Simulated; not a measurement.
Runs of the program on TaS2. The structure is trigonal, space group P-3m1 (No. 164). The conventional cell has a = 3.350 Å, b = 3.350 Å, c = 5.860 Å, α = 90.00°, β = 90.00°, γ = 120.00°. Ta (site symmetry -3m) has 6 S at 2.43 Å as nearest neighbours. S (site symmetry 3m) is surrounded by 3 Ta at 2.43 Å.

```csv
task,level,potentials or basis,spin,U,fixed moment (μB),cell,k mesh,cutoff (eV),smearing,start of the occupations,double counting,hubbard projectors,search for lower states,scf convergence dr2 threshold,basis error allowed,other keys,mesh quality,gap on the mesh (eV),pressure (GPa),largest force (eV/Å)
single point,B88-PBE,all-electron PAW datasets made for the crystal,off,-,-,as given,-,420,fermi-dirac 0.05 eV,-,-,-,-,-,-,-,not flagged,none,(a),1.20
relaxation of cell and atoms,RPBE-LYP,"all-electron LAPW, scalar-relativistic","collinear, random start",-,1.0,relaxed from: cell strained at random at fixed volume,9 × 9 × 5,-,fermi-dirac 0.025 eV,-,-,-,-,-,0.002 eV/atom,-,not flagged,-,0.0,-
density of states,RPBE+D4,all-electron PAW datasets made for the crystal,"collinear, random start",-,1.0,atoms moved at random,9 × 9 × 5,420,fermi-dirac 0.15 eV,-,-,-,off,1e-06,-,scf.convergence.dr2_threshold = 1e-06,not flagged,-,11.4,2.63
single point,PBE,"all-electron LAPW, scalar-relativistic",off,-,-,as given,6 × 6 × 4,245,fermi-dirac 0.03 eV,-,-,-,-,-,0.003 eV/atom,-,coarse,none,9.3,1.12
single point,PBE,"all-electron LAPW, scalar-relativistic",off,-,-,as given,4 × 4 × 2,245,fermi-dirac 0.04 eV,-,-,-,-,-,0.003 eV/atom,-,coarse,none,9.7,1.19
single point,PBE,"all-electron LAPW, scalar-relativistic",off,-,-,as given,4 × 4 × 2,258,fermi-dirac 0.02 eV,-,-,-,-,-,0.002 eV/atom,-,coarse,none,9.7,1.19
```

Problem. Estimate the missing entries.

Solution. (a) 9.1.

Caveats: some runs use coarse meshes; forces of over 1 eV/Å show positions far from the minimum, so gaps and moduli don't describe the material at rest (some runs); this functional lacks dispersion, which binds the layers, so the pressure and a relaxed spacing across them are unreliable (some runs); the total moment is fixed, so each spin has its own Fermi level (some runs); the program warned that the printed levels may be off, so bands, gaps and densities of states are rough (some runs); the thresholds are loose for stress (some runs).

A k mesh can miss the band edges, and the runs leave out spin-orbit coupling on Ta.

A gap of «none» marks a metal or a gap under the smearing width.

The runs don't all hold the same shells in valence.

Run times: 6 timed runs behind this (inputs of 3 atoms) needed 2.7 s to 31 min of wall time each (median 6.9 s), on 2 threads of Arm Neoverse V1 or Arm Neoverse V2. For example: PBE single point (3 runs), 2.7 to 5.9 s each; B88-PBE single point, 7.9 s; RPBE-LYP cell relaxation, 31 min. Launch command: `dft run input.yaml --threads 2 --pin off --max-ram 6144MiB --backend cpu --events-out ev --progress --plain --runs-dir out`. The times give a sense of scale, and aren't a controlled comparison. The hosts were shared with other jobs. The program was a development build.
